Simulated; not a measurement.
## Time and memory for AlSeBr7

```yaml
crystal:
  lattice:
    - [6.707, 0.0, 0.0]
    - [0.0, 6.639, 0.0]
    - [-2.7761113573, 0.0, 14.0075553089]
  atoms:
    - { symbol: Al, position: [0.6997, 0.9936, 0.8347] }
    - { symbol: Al, position: [0.6997, 0.0064, 0.3347] }
    - { symbol: Se, position: [0.0, 0.5773, 0.0] }
    - { symbol: Se, position: [0.0, 0.4227, 0.5] }
    - { symbol: Br, position: [0.2585, 0.3873, 0.9615] }
    - { symbol: Br, position: [0.2585, 0.6127, 0.4615] }
    - { symbol: Br, position: [0.4872, 0.8491, 0.7086] }
    - { symbol: Br, position: [0.4872, 0.1509, 0.2086] }
    - { symbol: Br, position: [0.6719, 0.3399, 0.8259] }
    - { symbol: Br, position: [0.6719, 0.6601, 0.3259] }
    - { symbol: Br, position: [0.8782, 0.3737, 0.1055] }
    - { symbol: Br, position: [0.8782, 0.6263, 0.6055] }
    - { symbol: Br, position: [0.6214, 0.8865, 0.9763] }
    - { symbol: Br, position: [0.6214, 0.1135, 0.4763] }
    - { symbol: Br, position: [0.1892, 0.8001, 0.1057] }
    - { symbol: Br, position: [0.1892, 0.1999, 0.6057] }
    - { symbol: Br, position: [0.0292, 0.8962, 0.8319] }
    - { symbol: Br, position: [0.0292, 0.1038, 0.3319] }
kpoints:
  mp_grid: { grid: [4, 4, 2] }
scf:
  occupations: { method: fermi_dirac, width: 0.02 }
hamiltonian:
  xc: pbe
  pseudopotentials: { kind: paw }
output:
  forces: true
  stress: true
  populations: true
  efg:
    quadrupole_moments_barn: { Al: 0.1466, Br: 0.2579 }
    contact_densities: true
```

```sh
dft run input.yaml --threads 1 --pin off --max-ram 3072MiB --backend cpu --events-out ev --progress --plain --runs-dir out
```

It runs on 1 thread of Arm Neoverse V2 (aarch64; 8 cores open to the job, memory cap 3.0 GiB, no GPU), a shared host with a load of 0.6 a core.

(1) Estimate the wall time and the peak memory.

Answers

(1) About 1.9 min of wall time (1.9 min of CPU time) and 1 GiB. The run holds 136 valence electrons in 86 bands, about 12183 plane waves a k-point and 18 irreducible k-points, and took 7 SCF iterations. Times on a shared host vary by tens of per cent.
